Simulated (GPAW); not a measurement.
Crystal: SnSeS.

```
CELL_PARAMETERS angstrom
3.76020 0.00000 0.00000
-1.88010 3.25643 0.00000
0.00000 0.00000 6.36403
ATOMIC_POSITIONS crystal
Sn 0.33333 0.66667 0.00765
Se 0.00000 0.00000 0.75771
S 0.66667 0.33333 0.23464
```

The cell comes from a database or a generator and needn't be the stable form of this composition.

* Program: GPAW 26.7.0
* Task: relaxation of cell and atoms
* Functional: PBEsol
* Potentials or basis: PAW data sets generated in the run's folder for this functional
* Cutoff: 600 eV
* Basis: pw
* k mesh: 6 × 6 × 3
* Occupations: fermi-dirac, width 0.05 eV
* Spin: no spin polarisation

At the start: pressure -0.9 GPa; volume 25.98 Å³/atom.

Problem. How do energy, volume and symmetry change on relaxing?

Solution. Over 13 steps the energy falls by 2.4 meV/atom and the volume is 24.75 Å³/atom (-4.7 %); space group P3m1 (No. 156, to 0.05 Å).

Step by step:
```
step  energy change (eV)  largest force (eV/Å)  pressure (GPa)  volume (Å³)
   1              0.0000                0.0146           -0.89        77.93
   2             -0.0010                0.0256           -0.76        77.77
   3             -0.0040                0.1118            0.10        76.72
   4             -0.0043                0.0982            0.10        76.64
   5             -0.0050                0.0236           -0.02        76.41
   6             -0.0051                0.0166           -0.05        76.42
   7             -0.0052                0.0188           -0.16        76.39
   8             -0.0054                0.0469           -0.20        76.28
   9             -0.0057                0.0975           -0.22        75.90
  10             -0.0062                0.1360           -0.18        75.28
  11             -0.0067                0.1301           -0.07        74.52
  12             -0.0071                0.0711            0.01        74.19
  13             -0.0072                0.0085            0.03        74.24
```

Final structure:
```
CELL_PARAMETERS angstrom
3.73130 0.00000 0.00000
-1.86565 3.23140 0.00000
0.00000 0.00000 6.15684
ATOMIC_POSITIONS crystal
Sn 0.33333 0.66667 0.00771
Se 0.00000 0.00000 0.74825
S 0.66667 0.33333 0.24407
```

Caveat: the real-space grid changes only in steps as the cell moves; this functional lacks dispersion, which binds the layers, so the pressure and a relaxed spacing across them are unreliable.

The PBEsol cell relaxation behind this (3 atoms in its input) took 3.7 min of wall time on one thread of Intel Xeon Platinum 8375C (Ice Lake). The host was shared with other jobs.
